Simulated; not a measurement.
## LiPb: from pressures at one cell to lattice constants

```
Li Pb
1.0
     3.52200    0.00000    0.00000
     0.00000    3.52200    0.00000
     0.00000    0.00000    3.52200
Li Pb
1 1
Cartesian
  1.7610 1.7610 1.7610
  0.0000 0.0000 0.0000
```

The conventional cell has a = 3.522 Å, b = 3.522 Å, c = 3.522 Å, α = 90.00°, β = 90.00°, γ = 90.00°. Li (atom 1) has 8 Pb at 3.05 Å as nearest neighbours. Pb (atom 2) is surrounded by 8 Li at 3.05 Å.

The cell is COD entry 1522614, as deposited and not checked against the literature; nothing was relaxed. It is an old determination, and later ones may differ.

No spin–orbit coupling, which matters for the heavy atoms here.

All-electron LAPW, scalar-relativistic.

Sampling and basis: a Γ-centred 10×10×10 k mesh, Fermi–Dirac smearing of 0.03 eV, basis error target 0.5 meV/atom, no spin polarisation.

With PBE, a Birch–Murnaghan fit over five volumes gives V0 = 22.71 Å³/atom, B0 = 32.2 GPa and B0′ = 4.75. At the listed cell (21.84 Å³/atom) the functionals give these pressures:

| functional | P (GPa) |
| --- | --- |
| PBE | 1.36 |
| LDA | -2.04 |
| PBEsol | -0.45 |
| r²SCAN | 0.50 |

(1) Taking the stiffness at this cell, B = B0 + B0′P = 38.7 GPa, to hold for all functionals, estimate each one's zero-pressure volume for this shape.

## Answers

(1) Murnaghan's form from the cell, V0 = V (1 − B0′P/B)^(−1/B0′), gives LDA 20.84, PBEsol 21.60, r²SCAN 22.14 Å³/atom, against 22.71 for PBE; in length, LDA -2.8 %, PBEsol -1.7 %, r²SCAN -0.8 % from PBE. Each functional's own stiffness differs, by 20 to 30 % at times, and the shifts of volume are uncertain by as much.

Timing: 8 timed runs behind this (inputs of 2 atoms) took 8 to 16 s of wall time each (median 9.3 s), on one thread (processor not recorded). Launch command of the longest: `dft run input.yaml --threads 1 --pin off --max-ram 2048MiB --backend cpu --events-out ev --progress --plain --runs-dir out`. The program was a development build.
